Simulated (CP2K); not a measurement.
TlBiSe2:

```
Bi Tl Se
1.0
     7.97776    0.00000    0.00000
     6.82842    4.12521    0.00000
     6.82842    1.90249    3.66031
Bi Tl Se
1 1 2
Direct
  0.00000 0.00000 0.00000
  0.50000 0.50000 0.50000
  0.26120 0.26120 0.26120
  0.73880 0.73880 0.73880
```

The cell comes from a database or a generator and needn't be the stable form of this composition.

Program: CP2K 2026.2. Alike in all runs: task band structure; no spin polarisation; cell as given; k mesh 7 × 7 × 7. Hardware: 2 MPI ranks on Arm Neoverse V2, with other jobs on the host.

**Question.** Order these runs on this cell by their wall time, lowest first.
A. level r2SCAN; potentials or basis POTENTIAL_UZH Bi GTH-SCAN-q5, Tl GTH-SCAN-q13, Se GTH-SCAN-q6; TZVP-MOLOPT-SCAN-GTH basis; smearing fermi-dirac 0.05 eV; EPS_DEFAULT 1.0E-9; NGRIDS 5; points a segment of the path (NPOINTS) 10; bands added on the path 6; CUTOFF of the grids 675 Ry
B. level TB-mBJ; potentials or basis POTENTIAL_UZH Bi GTH-PBE-q5, Tl GTH-PBE-q13, Se GTH-PBE-q6; TZVP-MOLOPT-PBE-GTH basis; smearing fermi-dirac 0.1 eV; EPS_DEFAULT 1.0E-10; NGRIDS 5; points a segment of the path (NPOINTS) 10; bands added on the path 4; CUTOFF of the grids 675 Ry
C. level PBEsol; potentials or basis POTENTIAL_UZH Bi GTH-PBE-q5, Tl GTH-PBE-q13, Se GTH-PBE-q6; TZVP-MOLOPT-PBE-GTH basis; smearing fermi-dirac 0.05 eV; EPS_DEFAULT 1.0E-9; NGRIDS 4; points a segment of the path (NPOINTS) 8; bands added on the path 6; CUTOFF of the grids 450 Ry

**Answer.** C (51 s), A (100 s), B (210 s).

Caveats: this is a model potential without an energy functional, so only levels have meaning (some runs).

Runs at the PBE level aren't shown here.
